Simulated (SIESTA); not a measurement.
## TePdSe under changes of volume

One of the cells (22.392 Å³/atom); the others are scaled copies at fixed shape and fractional positions:

```
CELL_PARAMETERS angstrom
3.92744 0.00000 0.00000
-1.96372 3.40126 0.00000
0.00000 0.00000 5.02889
ATOMIC_POSITIONS crystal
Te 0.00000 0.00000 0.73055
Pd 0.33333 0.66667 0.00891
Se 0.66667 0.33333 0.26054
```

The cell comes from a database or a generator and needn't be the stable form of this composition.

| Item | Value |
| --- | --- |
| Program | SIESTA 5.4.2 |
| Functional | LDA |
| Potentials or basis | PseudoDojo 0.4 standard (LDA files) |
| Basis | DZP (energy shift 0.003 Ry; two zetas on semicore shells) |
| Grid cutoff | 800 Ry |
| Energy shift | 0.003 Ry |
| k mesh | 8 × 8 × 5 |
| Occupations | fermi-dirac, width 0.05 eV |
| Spin | no spin polarisation |

```tsv
volume (Å³/atom)	energy over the lowest point (meV/atom)	pressure (GPa)	largest force (eV/Å)
21.049	?	?	?
21.497	1.16	1.6	0.547
21.945	0.00	-0.7	0.337
22.392	4.86	-2.7	0.152
22.840	15.12	-4.6	0.122
23.288	30.15	-6.2	0.242
23.736	49.34	-7.5	0.346
```

Q: What does the run at 21.049 Å³/atom give?

A: Energy over the lowest point 9.12 meV/atom; pressure 4.2 GPa; largest force 0.773 eV/Å.

Worked out: A Birch-Murnaghan fit of order 3 (a polynomial in V^(-2/3)) to the other rows has its minimum at 21.80 Å³/atom with B0 = V·E''(V) = 110 GPa and B' = 5.0 at fixed shape and positions, which overstates the stiffness. It gives 9.21 meV/atom at 21.049 Å³/atom, against the run's 9.12, and -dE/dV = 4.2 GPa, against 4.2.

Energies are extrapolated to zero smearing.

Caveats: the basis of atomic orbitals isn't converged, which shifts pressures, moduli and gaps.

Time and hardware: 7 timed runs behind this (LDA single point; inputs of 3 atoms) took 63 to 81 s of wall time each (median 71 s), on one thread of Intel Xeon 6975P-C (Granite Rapids). Launch command of the longest: `siesta < TePdSe.fdf > TePdSe.out 2>&1`. The hosts were shared, so the times are rough.
